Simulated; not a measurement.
**How long does this run take?**

```yaml
crystal:
  lattice:
    - [-5.487, -3.167920927, 4.8366666667]
    - [5.487, -3.167920927, 4.8366666667]
    - [0.0, 6.335841854, 4.8366666667]
  atoms:
    - { symbol: Ga, position: [0.35731, 0.35731, 0.35731] }
    - { symbol: In, position: [0.85731, 0.85731, 0.35731] }
    - { symbol: In, position: [0.85731, 0.35731, 0.85731] }
    - { symbol: In, position: [0.35731, 0.85731, 0.85731] }
    - { symbol: In, position: [0.14269, 0.14269, 0.14269] }
    - { symbol: In, position: [0.64269, 0.64269, 0.14269] }
    - { symbol: In, position: [0.64269, 0.14269, 0.64269] }
    - { symbol: In, position: [0.14269, 0.64269, 0.64269] }
    - { symbol: In, position: [0.64269, 0.64269, 0.64269] }
    - { symbol: In, position: [0.14269, 0.14269, 0.64269] }
    - { symbol: In, position: [0.14269, 0.64269, 0.14269] }
    - { symbol: In, position: [0.64269, 0.14269, 0.14269] }
    - { symbol: In, position: [0.85731, 0.85731, 0.85731] }
    - { symbol: In, position: [0.35731, 0.35731, 0.85731] }
    - { symbol: In, position: [0.35731, 0.85731, 0.35731] }
    - { symbol: In, position: [0.85731, 0.35731, 0.35731] }
    - { symbol: O, position: [0.601, 0.399, 0.75] }
    - { symbol: O, position: [0.101, 0.899, 0.75] }
    - { symbol: O, position: [0.101, 0.399, 0.25] }
    - { symbol: O, position: [0.601, 0.899, 0.25] }
    - { symbol: O, position: [0.75, 0.601, 0.399] }
    - { symbol: O, position: [0.25, 0.101, 0.399] }
    - { symbol: O, position: [0.25, 0.601, 0.899] }
    - { symbol: O, position: [0.75, 0.101, 0.899] }
    - { symbol: O, position: [0.399, 0.75, 0.601] }
    - { symbol: O, position: [0.899, 0.25, 0.601] }
    - { symbol: O, position: [0.899, 0.75, 0.101] }
    - { symbol: O, position: [0.399, 0.25, 0.101] }
    - { symbol: O, position: [0.399, 0.601, 0.25] }
    - { symbol: O, position: [0.899, 0.101, 0.25] }
    - { symbol: O, position: [0.899, 0.601, 0.75] }
    - { symbol: O, position: [0.399, 0.101, 0.75] }
    - { symbol: O, position: [0.25, 0.399, 0.601] }
    - { symbol: O, position: [0.75, 0.899, 0.601] }
    - { symbol: O, position: [0.75, 0.399, 0.101] }
    - { symbol: O, position: [0.25, 0.899, 0.101] }
    - { symbol: O, position: [0.601, 0.25, 0.399] }
    - { symbol: O, position: [0.101, 0.75, 0.399] }
    - { symbol: O, position: [0.101, 0.25, 0.899] }
    - { symbol: O, position: [0.601, 0.75, 0.899] }
kpoints:
  mp_grid: { grid: [3, 3, 3] }
scf:
  occupations: { method: fermi_dirac, width: 0.01 }
hamiltonian:
  xc: pbe
  pseudopotentials: { kind: paw }
output:
  forces: true
  stress: true
  populations: true
  efg:
    quadrupole_moments_barn: { Ga: 0.107, In: 0.772, O: -0.02558 }
    contact_densities: true
```

```sh
dft run input.yaml --threads 1 --pin off --max-ram 3072MiB --backend cpu --events-out ev --progress --plain --runs-dir out
```

It runs on 1 thread of Arm Neoverse V1 (aarch64; 8 cores open to the job, memory cap 3.0 GiB, no GPU), a shared host with a load of 0.5 a core.

Q: How much time and memory should be set aside?

A: About 2.5 min of wall time (2.5 min of CPU time) and 1.2 GiB. The run holds 352 valence electrons in 216 bands, about 9899 plane waves a k-point and 6 irreducible k-points, and took 8 SCF iterations. Times on a shared host vary by tens of per cent.
